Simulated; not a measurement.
# SnTe: the change of energy above lowest point with volume scale

Results calculated with an electronic-structure code, not measured. Free energy against uniform scaling of the volume at fixed shape and fractions; periodic cell, basis, potentials, k mesh and filling as listed.

The cell before it is scaled or strained (space group F-43m, No. 216):
```
cell vectors (Å)
   0.0000     3.6111     3.6111
   3.6111     0.0000     3.6111
   3.6111     3.6111     0.0000
atoms (fractions of the cell vectors)
Sn  0.00000  0.00000  0.00000
Te  0.75000  0.75000  0.75000
```

Settings of every row: functional PBE; dispersion none; potentials PAW; wave cutoff 550 eV; density cutoff 2200 eV; k mesh 6x6x6; k shift 0x0x0; occupations fixed; smearing width 0 eV; spin none.

Limits: coarse k mesh, up to 40 meV an atom off; no spin-orbit coupling, which can matter with elements this heavy; the cell comes from a prototype or a list of computed structures and needn't be the stable phase.

```
row  volume scale  V (Å³/atom)  energy above lowest point (meV/atom)
  1          0.92       43.322                                  25.7
  2        0.9467       44.579                                  10.7
  3        0.9733       45.832                                   2.4
  4             1       47.089                                     0
  5        1.0267       48.346                                     ?
  6        1.0533       49.599                                    10
  7          1.08       50.856                                  21.2
```

Question: what energy above lowest point should row 5 give?

Worked fit of energy above lowest point. Take u = (V_r/V)^(2/3) − 1 with V_r = 46.46 Å³ an atom, which is twice the finite (Eulerian) strain; such expansions in the strain, on which the Birch-Murnaghan equation of state is built, carry the rest volume and the bulk modulus. The shown rows have u = 0.04772, 0.02794, 0.00911, -0.00893, -0.04265, -0.05849. Least squares give energy above lowest point = 0.52 + 131.8 × u + 8299 × u² meV/atom; a straight line predicts inner rows, each left out in turn, worse (root mean square 9.2 against 0.017 meV/atom). All shown rows lie on it to the printed digit. Its lowest point lies at u = -0.0079, or V = 47.02 Å³ an atom, and the curvature there gives the bulk modulus at fixed shape and fractions, B = (4/9)(1 + u)² E″(u)/V = 24.7 GPa. The withheld row has u = -0.02618, so the fit gives 0.52 + 131.8 × (-0.02618) + 8299 × (-0.02618)² = 2.8 meV/atom.

The calculation gave 2.7 meV/atom. The fit lies 0.1 meV/atom (3.7 % of the value, 0.39 % of the column's range) above it, one unit of the last digit.

Timing: 7 timed runs behind this (inputs of 2 atoms) needed 2.1 to 2.9 s of wall time each (median 2.4 s), on one thread of Intel Xeon at 2.3 GHz. The hosts were shared, and the program was a development build.
